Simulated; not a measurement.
AgCl (Chlorargyrite):

```
Ag Cl
1.0
     0.00000    2.73500    2.73500
     2.73500    0.00000    2.73500
     2.73500    2.73500    0.00000
Ag Cl
1 1
Direct
  0.00000 0.00000 0.00000
  0.50000 0.50000 0.50000
```

Base run:

```yaml
Program: an electronic-structure code
Functional: PBEsol
Potentials_or_basis: all-electron LAPW, scalar-relativistic
Cutoff: 217 eV
Density_cutoff: 868 eV
Basis_error_allowed: 0.001 eV/atom
k_mesh: 8 × 8 × 8
Occupations: fermi-dirac, width 0.05 eV
Spin: no spin polarisation
Hubbard_terms: Ag d U = 8 eV
```

Its results: band gap on the k mesh 1.94 eV, indirect (least direct gap 3.27 eV); pressure 1.0 GPa.

Question: After a change of settings the same cell gave: band gap on the k mesh 1.48 eV, indirect (least direct gap 3.25 eV); pressure 0.2 GPa. Which change was it?
A. potentials or basis from all-electron LAPW, scalar-relativistic to all-electron LAPW, inner shells corrected to Dirac's equation; hubbard terms from Ag d U = 8 eV to none
B. hubbard terms from Ag d U = 8 eV to Ag d U = 6 eV
C. functional from PBEsol to r2SCAN; hubbard terms from Ag d U = 8 eV to none
D. hubbard terms from Ag d U = 8 eV to Ag d U = 4 eV

Answer: D.

Caveats: U is the effective U less J, on atomic orbitals that reach past the spheres.

Not every run made on this cell is shown here.

Timing: 10 timed runs behind this (inputs of 2 atoms) took 3.1 to 10 s of wall time each (median 5.5 s), on one thread of various AMD EPYC, Arm Neoverse and Intel Xeon processors. Among them: PBE single point, 3.1 s; PBEsol band structure (3 runs), 7.4 to 10 s each; r2SCAN band structure, 9.9 s. This isn't a like-for-like benchmark. The hosts were shared, and the program was a development build.
